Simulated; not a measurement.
A plane-wave DFT run (scalar-relativistic PAW potentials unless the input names others): input and command.

```yaml
crystal:
  lattice:
    - [3.4125580201, 0.0, 0.0]
    - [0.0, 3.4125580201, 0.0]
    - [0.0, 0.0, 3.4125580201]
  atoms:
    - { symbol: Sc, position: [0.5, 0.5, 0.5] }
    - { symbol: Al, position: [0.0, 0.0, 0.0] }
basis:
  ecutwfc: 420
  xc_grid: 1
kpoints:
  mp_grid: { grid: [6, 6, 6] }
hamiltonian:
  xc: pbe
scf:
  occupations: { method: gaussian, width: 0.1 }
output:
  forces: true
  eigenvalues: true
  stress: true
```

```bash
dft run input.yaml --threads 1 --pin off --max-ram 2560MiB --backend cpu --events-out ev --progress --plain --runs-dir out
```

Abridged log:
```
Pseudopotentials: kind: paw
Pseudopotential: Sc, paw, valence charge 11, recommended cutoff 420 eV (normal)
Pseudopotential: Al, paw, valence charge 3, recommended cutoff 420 eV (normal)
Functional definition: PBE
Crystal: 2 atoms, lattice volume = 39.741 Å³
Basis set: ecut = 420 eV, 751 PW (Γ)
Bands: 11, of which v1, the nominal top of the filled ones, is band 7 counted from 1 (6 counted from 0)
Symmetry: 48 space group operations
Space group: Pm-3m (ITA 221), of the structure as read, at distance tolerance 3.4e-5 Å
k-points: 20 of 216
Initial density: superposition of atomic densities (neutral atoms: chi_scale 0, normalization atom), corrected by the library's trained network
Initial wavefunctions: pseudopotential atomic-orbital guess
Functional: x = pbe(κ = 0.804, μ = 0.21951497), c = pbe(β = 0.06672455)
SCF iter   1: F=—  HF=-2674.201691 eV  |F-HF|=—  |Δ(HF+E_count)|=         —  Δρ=2.09e-3  dr2=3.68e-3  ethr=1.77e-3  ⟨swp⟩=5.0  Hψ=1169  notcnv=0
SCF iter   2: F=—  HF=-2674.200756 eV  |F-HF|=—  |Δ(HF+E_count)|=   9.35e-4  Δρ=9.11e-4  dr2=7.02e-4  ethr=2.63e-5  ⟨swp⟩=1.1  Hψ=381  notcnv=0
SCF iter   3: F=—  HF=-2674.200536 eV  |F-HF|=—  |Δ(HF+E_count)|=   2.20e-4  Δρ=1.51e-4  dr2=7.24e-6  ethr=5.02e-6  ⟨swp⟩=2.0  Hψ=280  notcnv=0
SCF iter   4: F=—  HF=-2674.200535 eV  |F-HF|=—  |Δ(HF+E_count)|=   4.39e-7  Δρ=4.66e-5  dr2=7.68e-7  ethr=5.17e-8  ⟨swp⟩=2.0  Hψ=281  notcnv=0
SCF iter   5: F=-2674.200535 eV  HF=-2674.200535 eV  |F-HF|=8.41e-10  |Δ(HF+E_count)|=   1.97e-8  Δρ=2.92e-6  dr2=2.36e-9  ethr=5.49e-9  ⟨swp⟩=2.2  Hψ=289  notcnv=0
SCF iter   6: F=-2674.200535 eV  HF=-2674.200535 eV  |F-HF|=6.37e-12  |Δ(HF+E_count)|=  8.78e-10  Δρ=1.79e-7  dr2=1.08e-11  ethr=1.69e-11  ⟨swp⟩=1.6  Hψ=638  notcnv=0
SCF 1 converged in 6 iterations: F = -2674.200535 eV  dr2 = 1.08e-11
SCF converged after 6 iterations
Free energy (F): -2674.200535 eV
Harris-Foulkes:  -2674.200535 eV  (|F-HF|=6.37e-12)
Internal energy: -2674.193756 eV  (E = F + TS)
E sigma→0 (E₀):  -2674.197145 eV
Entropy (-TS):   -0.006780 eV (-3.390 meV/atom)
Fermi energy:    9.248824 eV
--- Forces (eV/Å), atoms counted from 1 ---
  atom   1  Sc     0.00000000     0.00000000     0.00000000
  atom   2  Al     0.00000000     0.00000000     0.00000000
--- Stress (GPa, compression-positive) ---
       -2.139846       0.000000       0.000000
        0.000000      -2.139846       0.000000
        0.000000       0.000000      -2.139846
  P = ⅓ Tr σ = -2.1398 GPa (-21.398 kbar)
```

Apart from outputs and empty bands, the input differs from a reference run on usual settings in basis.xc_grid: not typed → 1; kpoints.mp_grid.grid: [12, 12, 12] → [6, 6, 6]. The reference, at the same geometry (not necessarily relaxed), gave pressure -2.12 GPa, largest force 0.000 eV/Å, no gap on the mesh. This run converged in 6 SCF iterations (reference: 6) with an energy at zero smearing 2.42 meV/atom above the reference's, pressure -2.14 GPa, largest force 0.000 eV/Å, no gap on the mesh. Its k mesh is looser than usual, and the result moved.

It took 0.81 s on 1 thread of Intel(R) Xeon(R) Platinum 8259CL CPU @ 2.50GHz (Skylake/Cascade Lake), on a shared host, peak memory 0.33 GiB.